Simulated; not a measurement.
# YSn3, one cell by several methods

```
CELL_PARAMETERS angstrom
4.66600 0.00000 0.00000
0.00000 4.66600 0.00000
0.00000 0.00000 4.66600
ATOMIC_POSITIONS crystal
Y 0.00000 0.00000 0.00000
Sn 0.00000 0.50000 0.50000
Sn 0.50000 0.00000 0.50000
Sn 0.50000 0.50000 0.00000
```

Atom numbers follow the list: Y1, Sn2, Sn3, Sn4.

The cell is COD entry 4343790, as deposited and not checked against the literature; nothing was relaxed.

Spin polarisation is left out, and whether a magnetic state lies lower isn't shown here.

Spin–orbit coupling is left out, though it moves levels of the heavy atoms by tenths of an eV or more.

Methods: DFT, PBE, PAW with the program's default frozen-core files, scalar-relativistic; DFT, PBE, all-electron PAW with datasets made for the crystal, scalar-relativistic; DFT, PBE, all-electron LAPW, scalar-relativistic.

For PAW: a Γ-centred 8×8×8 k mesh, Fermi–Dirac smearing of 0.05 eV, cutoff 420 eV, no spin polarisation. The crystal-made all-electron datasets (AE datasets) take a cutoff of 260 eV at this cell. LAPW targets a basis error of 1 meV/atom. The runs share mesh, smearing and spin set-up. Plane-wave (PAW) pressures include the program's estimate of the Pulay term.

Stress and pressure are positive in compression.

Spin–orbit coupling is left out, which moves gradients at and beside heavy atoms by some per cent and at worst by a factor of two.

In a metal, gradients converge slowly with the k mesh: the values move by tens of per cent from one mesh to another, at times in sign, so only the comparison on one mesh counts.

Levels count from the Fermi level.

| quantity | PAW | AE datasets | LAPW |
| --- | --- | --- | --- |
| pressure (GPa) | 2.31 | 2.31 | 2.31 |
| highest filled level at Γ (eV) | -3.146 | -3.146 | -3.146 |
| lowest empty level at Γ (eV) | 1.234 | 1.234 | 1.234 |
| highest filled level at X (eV) | -0.373 | -0.373 | -0.373 |
| lowest empty level at X (eV) | 0.001 | 0.000 | 0.000 |
| highest filled level at M (eV) | -0.129 | -0.127 | -0.128 |
| lowest empty level at M (eV) | 0.548 | 0.547 | 0.547 |
| field gradient Vzz at Sn2 (10²¹ V/m²) | 14.39 | 14.44 | – |

Timing: 3 timed runs behind this (inputs of 4 atoms) took 24 to 57 s of wall time each, on one thread (processor not recorded). The program was a development build.
